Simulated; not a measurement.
Runs of the program on LaS. The structure is cubic, space group Fm-3m (No. 225). The conventional cell has a = 5.854 Å, b = 5.854 Å, c = 5.854 Å, α = 90.00°, β = 90.00°, γ = 90.00°. Around La (site symmetry m-3m) lie 6 S at 2.93 Å. S (site symmetry m-3m) is surrounded by 6 La at 2.93 Å.

```tsv
task	level	U	cell	cutoff (eV)	smearing	points for each segment of the path	hubbard projectors	double counting	other keys	gap on the mesh (eV)	pressure (GPa)	relaxed volume (Å³/atom)
band structure	revPBE	-	as given	800	fermi-dirac 0.1 eV	14	-	-	basis.ecutwfc = 800 eV	none	2.7	-
relaxation of cell and atoms	revPBE	-	relaxed	420	fermi-dirac 0.05 eV	-	-	-	-	-	0.0	25.90
relaxation of cell and atoms	r2SCAN+U	La f U = 8 eV	relaxed	500	fermi-dirac 0.05 eV	-	ortho-atomic (the default)	fll (the default)	-	-	0.0	(a)
relaxation of cell and atoms	BPBE	-	relaxed	420	fermi-dirac 0.05 eV	-	-	-	-	none	0.0	25.43
band structure	PBEsol+U	La f U = 8 eV	as given	420	fermi-dirac 0.05 eV	14	ortho-atomic (the default)	fll (the default)	-	none	0.0	-
```

Alike in all rows: potentials or basis built-in PAW; no spin polarisation; k mesh 8 × 8 × 8.

Problem. Estimate the missing entries.

Solution. (a) 26.17.

Caveats: the PAW data sets come from PBE, with cores solved anew for the run's functional, which leaves a small shift of forces and pressure; the plane-wave basis is chosen anew once the cell has moved, so the energies of steps on either side of that aren't comparable (some runs); spin-orbit coupling is left out, which moves the levels of the heavy elements (some runs); the magnetic or orbital state may not be the lowest (some runs); U without spin polarisation on a metal has little footing (some runs).

A k mesh can miss the band edges, and the runs leave out spin-orbit coupling on La.

A gap of «none» marks a metal or a gap under the smearing width.

Runs at the PBE level aren't shown here.

Wall times with 2 atoms in the input: BPBE cell relaxation, 3.1 s on 2 threads; PBEsol+U band structure, 3.5 s on 2 threads; revPBE cell relaxation, 3.5 s on 2 threads; revPBE band structure, 5.9 s on one thread; r2SCAN+U cell relaxation, 11 s on 2 threads. They ran on Arm Neoverse V1 or Arm Neoverse V2. Launch command of the longest: `dft run input.yaml --threads 2 --pin off --max-ram 5120MiB --backend cpu --events-out ev --progress --plain --runs-dir out`. This isn't a like-for-like benchmark. The hosts were shared, and the program was a development build.
